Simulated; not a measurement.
Stress against strain in CuI

```xyz
4
Lattice="4.3100 0.0000 0.0000 -2.1550 3.7326 0.0000 0.0000 0.0000 7.0900" Properties=species:S:1:pos:R:3 pbc="T T T"
Cu    0.0000    2.4884    0.0000
Cu    2.1550    1.2442    3.5450
I     0.0000    2.4884    2.7296
I     2.1550    1.2442    6.2747
```

Atoms are numbered in the order listed.

The cell comes from COD entry 9008867, which wasn't checked; take it as a given geometry.

Spin–orbit coupling is left out, though it moves levels of the heavy atoms by tenths of an eV or more.

The calculation used DFT, PBEsol, all-electron LAPW, scalar-relativistic.

Numerical set-up: a Γ-centred 11×11×6 k mesh, Fermi–Dirac smearing of 0.03 eV, basis error target 1 meV/atom, no spin polarisation.

The strain is applied along the Cartesian axes of the cell as listed (the other components stay zero). Fractional coordinates are held (clamped ions).

σ is the change of stress from the unstrained cell, whose pressure is -3.20 GPa (positive in compression); in σ tension is positive, so slopes are stress–strain coefficients at that pressure.

Only quantities that a quadratic follows smoothly over the whole series are listed; rougher ones are left out.

```csv
εzz,σzz (GPa),σxx (GPa)
-0.0300,-1.97,-0.40
-0.0200,-1.22,-0.25
-0.0100,-0.57,-0.12
0.0000,0.00,0.00
0.0200,0.91,0.22
0.0300,1.27,0.31
```

(1) Fit the series and read off the stiffness at zero strain.

(2) One run, at εzz = 0.0100, is withheld. Predict its row.

Answers

(1) Least-squares fits y = p0 + p1 x + p2 x² to the rows give σzz (GPa): p1 = 53.8, p2 = -390; σxx (GPa): p1 = 11.8, p2 = -52. So C33 = 54 GPa and C13 = 12 GPa, for these axes.

(2) The fits give 0.50, 0.12; the run gave 0.49, 0.11.

Time and hardware: 7 timed runs behind this (inputs of 4 atoms) took 58 s to 5.4 min of wall time each (median 2.5 min), on one thread of various AMD EPYC, Arm Neoverse and Intel Xeon processors. Launch command: `dft run input.yaml --threads 1 --pin off --max-ram 6144MiB --backend cpu --events-out ev --progress --plain --runs-dir out`. The hosts were shared, and the program was a development build.
